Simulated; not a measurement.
Crystal: Mg2Ge.

```
CELL_PARAMETERS angstrom
0.00000 3.18900 3.18900
3.18900 0.00000 3.18900
3.18900 3.18900 0.00000
ATOMIC_POSITIONS crystal
Ge 0.00000 0.00000 0.00000
Mg 0.75000 0.75000 0.75000
Mg 0.25000 0.25000 0.25000
```

| Property | Result |
| --- | --- |
| Program | unnamed code |
| Task | relaxation of cell and atoms |
| Functional | revPBE |
| Dispersion | D3(BJ) |
| Potentials or basis | built-in PAW |
| Cutoff | 420 eV (not typed: the program's choice for these potentials) |
| k mesh | 7 × 7 × 7 |
| Occupations | fermi-dirac, width 0.05 eV |
| Spin | no spin polarisation |

At the start: volume 21.62 Å³/atom.

Q: How do energy, volume and symmetry change on relaxing?

A: It ends after 4 steps and the volume is 20.68 Å³/atom (-4.4 %); space group Fm-3m (No. 225, to 0.05 Å).

Step by step:
```csv
step,energy change (eV),largest force (eV/Å),volume (Å³)
1,0.0000,0.0000,64.86
2,-0.0211,0.0000,61.37
3,-0.0221,0.0000,62.03
4,-0.0219,0.0000,62.03
```

Final structure:
```
Ge Mg
1.0
     0.00000    3.14194    3.14194
     3.14194    0.00000    3.14194
     3.14194    3.14194    0.00000
Ge Mg
1 2
Direct
  0.00000 0.00000 0.00000
  0.75000 0.75000 0.75000
  0.25000 0.25000 0.25000
```

Caveat: the plane-wave basis is chosen anew once the cell has moved, so the energies of steps on either side of that aren't comparable; the PAW data sets come from PBE, with cores solved anew for the run's functional, which leaves a small shift of forces and pressure.

Timing: a run of the revPBE+D3(BJ) cell relaxation behind this (3 atoms in its input) took 5 s of wall time on one thread of Intel Xeon at 2.3 GHz, with a peak memory of 0.36 GiB. Launch command: `dft run input.yaml --threads 1 --pin off --max-ram 3584MiB --backend cpu --events-out ev --progress --plain --runs-dir out`. The host was shared, so the time is rough. The program was a development build.
